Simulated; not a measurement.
# AlN: where the heat goes in a short trajectory

All numbers below come from DFT PBE, scalar-relativistic, plane waves, PAW. The runs took a 420 eV cutoff, a shifted (0.5, 0.5, 0.5 steps) 2×2×2 mesh and Fermi–Dirac smearing (0.16 eV). The mesh is coarse. No spin polarisation.

16 atoms start on the lattice sites below (V = 168.7 Å³, 1.06 times the source cell's; static pressure -10.37 GPa, largest force component 0.01 eV/Å) with velocities drawn for 1800 K; Nosé–Hoover thermostat aiming at the same temperature, at which the real crystal may have melted, fixed cell, 116 steps of 1 fs.

```yaml
crystal:
  lattice:
    - [3.37708, 0.00000, -4.26969]
    - [3.37708, 0.00000, 4.26969]
    - [0.00000, -5.84927, 0.00000]
  atoms:
    - { symbol: Al, position: [0.87500, 0.62500, 0.16667] }
    - { symbol: Al, position: [0.62500, 0.37500, 0.66667] }
    - { symbol: Al, position: [0.37500, 0.12500, 0.16667] }
    - { symbol: Al, position: [0.12500, 0.87500, 0.66667] }
    - { symbol: Al, position: [0.37500, 0.62500, 0.33333] }
    - { symbol: Al, position: [0.12500, 0.37500, 0.83333] }
    - { symbol: Al, position: [0.87500, 0.12500, 0.33333] }
    - { symbol: Al, position: [0.62500, 0.87500, 0.83333] }
    - { symbol: N, position: [0.12500, 0.37500, 0.16667] }
    - { symbol: N, position: [0.87500, 0.12500, 0.66667] }
    - { symbol: N, position: [0.62500, 0.87500, 0.16667] }
    - { symbol: N, position: [0.37500, 0.62500, 0.66667] }
    - { symbol: N, position: [0.12500, 0.87500, 0.33333] }
    - { symbol: N, position: [0.87500, 0.62500, 0.83333] }
    - { symbol: N, position: [0.62500, 0.37500, 0.33333] }
    - { symbol: N, position: [0.37500, 0.12500, 0.83333] }
```

| t (fs) | T (K) | kinetic energy (meV/atom) | potential energy over the first frame (meV/atom) | P with the kinetic part (GPa) |
| --- | --- | --- | --- | --- |
| 0.0 | 1800 | 218.1 | 0.0 | -8.02 |
| 8.0 | 1012 | 122.6 | 95.9 | -5.08 |
| 16.0 | 514 | 62.2 | 156.7 | -2.66 |
| 24.0 | 804 | 97.5 | 122.6 | -2.58 |
| 32.0 | 1085 | 131.4 | 91.2 | -2.60 |
| 40.0 | 795 | 96.4 | 129.6 | -1.26 |
| 48.0 | 716 | 86.7 | 142.3 | -0.99 |
| 56.0 | 1142 | 138.4 | 95.5 | -2.51 |
| 64.0 | 911 | 110.4 | 129.7 | -2.06 |
| 72.0 | 837 | 101.4 | 144.3 | -1.87 |
| 80.0 | 1032 | 125.0 | 126.8 | -2.13 |
| 88.0 | 1328 | 160.9 | 99.2 | -2.96 |
| 96.0 | 1097 | 132.9 | 135.2 | -2.82 |
| 104.0 | 1045 | 126.6 | 148.0 | -3.08 |
| 112.0 | 1226 | 148.6 | 132.4 | -3.95 |

T counts 3N − 3 degrees of freedom. Means over every step of the second half, not only the rows shown: T = 1072 K, kinetic energy 129.9 meV/atom, potential energy 129.5 meV/atom, P = -2.70 GPa.

Task: Does the potential energy follow equipartition for harmonic vibrations?

Result: In a harmonic crystal each vibration holds as much potential as kinetic energy on average, here 129.9 meV/atom. The run has 129.5, a ratio of 1.00. That is near one, as for a crystal vibrating about its sites. So short a run gives a rough mean. T is still well under the temperature that the thermostat aims for.

Task: Split the rise of pressure into the kinetic part and the rest. Can a thermal Grüneisen parameter be estimated?

Result: The program counts the kinetic part as N k_B T/V = 1.40 GPa. The pressure lies 7.67 GPa over the static one in all, so the forces add 6.27 GPa. For a harmonic mode with ω ∝ V^(−γ) and an amplitude that scales with the cell, the forces add (2γ − 2/3)U/V, which needs no equipartition; when U equals the kinetic energy K, this and the kinetic part 2K/(3V) sum to the Mie–Grüneisen γE_th/V. With U = N × 129.5 meV, γ = 1/3 + V ΔP_forces/(2U) = 1.93, for harmonic vibrations a mean over the modes weighted by their potential energy, for uniform scaling of the cell (in a layered or otherwise anisotropic crystal this differs from γ under hydrostatic pressure). Most solids fall between 1 and 3, and tetrahedral, framework and layered ones often lower; anharmonic motion and pressure swings in a cell of 16 atoms make this value uncertain by tenths or more.

Cost: 1 run of about 4.1 core-minutes (earlier runs that led there not counted), on Arm Neoverse V2 (shared hosts).